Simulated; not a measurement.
# Polymorphs of SnSeS

Computed with an electronic-structure code, DFT PBE, scalar-relativistic, plane waves, PAW. All cells share a 420 eV cutoff and Γ-centred k meshes spaced at most about 0.3 Å⁻¹ (about 0.25 or finer for metals, 2π included). No spin polarisation.

The zero of energy is the elements' standard structures at the same level; no fitted shifts are applied. The references include grey tin.

Temperature and zero-point effects are left out. The comparison covers the computed candidates alone. The k mesh leaves some 4 meV/atom of noise in the energy of each metallic cell. Weakly bound directions are ill-defined at this level, which has no dispersion term (P3m1, Amm2, P4/nmm at 24.1 Å³/atom, P-6m2 at 23.8 Å³/atom, P4/nmm at 26.0 Å³/atom), and this can change margins and order among such cells. Kohn–Sham gaps at this level usually fall short of measured ones. The zero gap of P-6m2 at 23.8 Å³/atom, P4/mmm at 27.0 Å³/atom, P6_3/mmc at 21.6 Å³/atom, P-6m2 at 31.9 Å³/atom, P4/nmm at 26.0 Å³/atom and others may come from the functional, which often closes small gaps. The reference forms of S and Se are held partly by dispersion forces, which this level lacks.

Invented guesses and database cells were relaxed alike, and ends that match in structure were merged. ΔE counts from the first row. Coordination counts S or Se atoms around Sn (for each partner element, those within 1.25 times its shortest distance or 1.15 times the sum of covalent radii, where it is the nearest in units of that sum or under 1.3; the shortest distance is added where it is long for a bond). The ends were matched against large subsets of the Crystallography Open Database and the Materials Project, so a missing match doesn't prove that a structure is unreported.

```
 #                                        reached from  type and space group  atoms  Å³/atom     coordination  ΔE (meV/atom)  gap on mesh (eV)       in databases                                           checks
 1                            a Materials Project cell        P3m1 (No. 156)      3     28.6             Sn 6              0              0.92  Materials Project              no imaginary mode on a 2×2×1 q mesh
 2  a relaxed cell, shaken at random and relaxed again         Amm2 (No. 38)      3     33.8             Sn 4             59              0.32           no match                                                -
 3                                 KLiSe type (P4/nmm)      P4/nmm (No. 129)      6     24.1             Sn 5            143              0.00           no match  imaginary modes on a 2×2×1 q mesh (to 75i cm⁻¹)
 4                                 LuSiAu type (P-6m2)       P-6m2 (No. 187)      6     23.8             Sn 6            321              0.00           no match                                                -
 5                                         random cell      P4/mmm (No. 123)      3     27.0             Sn 6            489              0.00           no match                                                -
 6                              EuAsAu type (P6_3/mmc)    P6_3/mmc (No. 194)      6     21.6             Sn 5            494              0.00           no match                                                -
 7                                         random cell       P-6m2 (No. 187)      3     31.9             Sn 5            552              0.00           no match                                                -
 8                                 TaMoN type (P4/nmm)      P4/nmm (No. 129)      6     26.0             Sn 1            554              0.00           no match                                                -
 9                                         random cell      P4/mmm (No. 123)      3     28.6             Sn 4            555              0.00           no match                                                -
10                              LuCuSi type (P6_3/mmc)    P6_3/mmc (No. 194)      6     23.3  Sn 6 from 3.3 Å            570              0.00           no match                                                -
11                                         random cell      P6/mmm (No. 191)      6     22.6  Sn 6 from 3.4 Å            705              0.00           no match                                                -
```

The lowest: Space group P3m1 (No. 156), trigonal, a = 3.788 Å, c = 6.910 Å. Sn is surrounded by 3 S at 2.63 Å and 3 Se at 2.72 Å; Se is surrounded by 3 Sn at 2.72 Å; S is surrounded by 3 Sn at 2.63 Å. Its energy over the elements is −0.350 eV/atom. A negative formation energy is needed for stability but isn't enough: competing phases decide. Materials Project cells can be hypothetical, and an observed structure of this formula, if there is one, may be missing.

Space group P3m1 (No. 156). a = 3.788 Å, b = 3.788 Å, c = 6.910 Å, α = 90.00°, β = 90.00°, γ = 120.00°
```
atom  site  symmetry       x       y       z
  Sn    1b       3m.  0.3333  0.6667  0.0073
  Se    1a       3m.  0.0000  0.0000  0.7741
   S    1c       3m.  0.6667  0.3333  0.2187
```

The second: Space group Amm2 (No. 38), orthorhombic, a = 3.942 Å, b = 3.821 Å, c = 13.450 Å. Sn is surrounded by 2 S at 2.45 Å and 2 Se at 2.57 Å; Se has 2 Sn at 2.57 Å; around S lie 2 Sn at 2.45 Å. Counting S or Se atoms around Sn, the first has Sn 6 and the second has Sn 4. Shaken at random and relaxed again, row 2 came back. Shaken at random and relaxed again, row 7 falls into row 2, 0.49 eV/atom lower, so it is a saddle point or a shallow minimum. Cells without such a test can be saddle points. Some structure types and database cells were kept out of the candidates from the start, so a known form may be missing.
